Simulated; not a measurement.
AgO, DFT, PBEsol, all-electron LAPW, scalar-relativistic, run on 1 thread of Intel(R) Xeon(R) 6975P-C (Granite Rapids) on a shared host.

The cell comes from COD entry 7109246, which wasn't checked; take it as a given geometry. The listed cell was then made from it by scaling, straining or moving an atom.

Command: `dft run input.yaml --threads 1 --pin off --max-ram 3072MiB --backend cpu --events-out ev --progress --plain --runs-dir out`

```yaml
crystal:
  lattice:
    - [0.0, 2.45616, 2.408]
    - [2.45616, 0.0, 2.408]
    - [2.45616, 2.45616, 0.0]
  atoms:
    - { symbol: Ag, position: [0.0, 0.0, 0.0] }
    - { symbol: O, position: [0.75, 0.75, 0.75] }
kpoints:
  mp_grid: { grid: [9, 9, 9] }
  band_path:
    path:
      - [0.0, 0.0, 0.0]
      - [0.0, 0.5, 0.5]
      - [0.25, 0.75, 0.5]
      - [0.0, 0.5, 0.0]
      - [0.0, 0.0, 0.0]
      - [0.5, 0.5, 0.0]
      - [0.38005, 0.61995, 0.0]
      - [-0.38005, 0.38005, 0.0]
      - [0.0, 0.0, 0.0]
    npoints: 5
scf:
  occupations: { method: fermi_dirac, width: 0.02 }
hamiltonian:
  xc: pbesol
  pseudopotentials: { kind: all_electron, lapw: { basis_error: 0.0005 } }
output:
  forces: true
  stress: true
  eigenvalues: true
```

Task: How large is the problem that the program sets up?

Result: 75 irreducible k-points, 535 plane waves at Γ, 26 bands.

Task: Estimate the wall time and the peak memory.

Result: 22 s of wall time for 7 SCF iterations, with a peak of 0.45 GiB. Times on shared machines scatter by tens of per cent.
